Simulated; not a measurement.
# Fixed-spin-moment curve of CoF₂

The cell (6 atoms) is CoF₂ as a measured crystal structure (space group P4_2/mnm). Source: COD entry 2100987, which need not be the ambient phase.

```
CELL_PARAMETERS angstrom
4.69500 0.00000 0.00000
0.00000 4.69500 0.00000
0.00000 0.00000 3.18170
ATOMIC_POSITIONS crystal
Co 0.00000 0.00000 0.00000
Co 0.50000 0.50000 0.50000
F 0.30341 0.30341 0.00000
F 0.19659 0.80341 0.50000
F 0.69659 0.69659 0.00000
F 0.80341 0.19659 0.50000
```

Atoms are numbered from 1 in the order listed.

Theory: DFT, r2SCAN, PAW, plane waves, scalar-relativistic.

```json
{
 "Plane-wave cutoff": "500 eV",
 "k-point mesh": "4×4×6 (Γ-centred)",
 "Occupations": "Fermi–Dirac smearing, 0.05 eV",
 "Valence electrons": "62"
}
```

Moments by site are taken inside atomic spheres; the rest lies between them.

A semilocal functional without U tends to delocalise d and f electrons, and can give a metal where the real compound is an insulator.

For a metal this mesh leaves errors of several meV/atom.

Each run fixes N↑ − N↓ and starts with that moment spread in parallel over the Co atoms; no search for lower states follows. Energies are free energies per cell above the lowest run, the runs with a free moment included. Each row is one local solution, which need not be the lowest state at that M. The run at M = 0 starts without moments and gives the spin-unpolarised solution; a state with cancelling moments wasn't tried, and may lie lower. The program warns that the SCF threshold is loose for stress, so pressures can be off by 0.1 GPa or more.

The run at M = 4.00 μB took 65 s on 2 threads of x86-64 server CPU (shared host), peak memory 0.58 GiB.

```csv
fixed M (μB/cell),F − F(lowest) (meV/cell),moments of Co1 Co2 F3 F4 F5 F6 (μB),pressure (GPa)
0.00,3581,0.00 0.00 0.00 0.00 0.00 0.00,-13.1
2.00,2348,0.94 0.94 -0.01 -0.01 -0.01 -0.01,-11.4
4.00,1767,1.82 1.82 0.03 0.03 0.03 0.03,-7.3
6.00,0,2.62 2.62 0.10 0.10 0.10 0.10,-1.2
8.00,6007,3.05 3.05 0.23 0.23 0.23 0.23,8.5
```

The lowest fixed-moment run is the one at M = 6.00 μB (0 meV). With the constraint released: “parallel moments, free total moment [Co1 3.00, Co2 3.00 μB]” ends at 6.00 μB, 0 meV; “parallel moments scaled by 0.1, free total moment [Co1 0.30, Co2 0.30 μB]” ends at 6.00 μB, 0 meV. No free run was started from opposed moments.
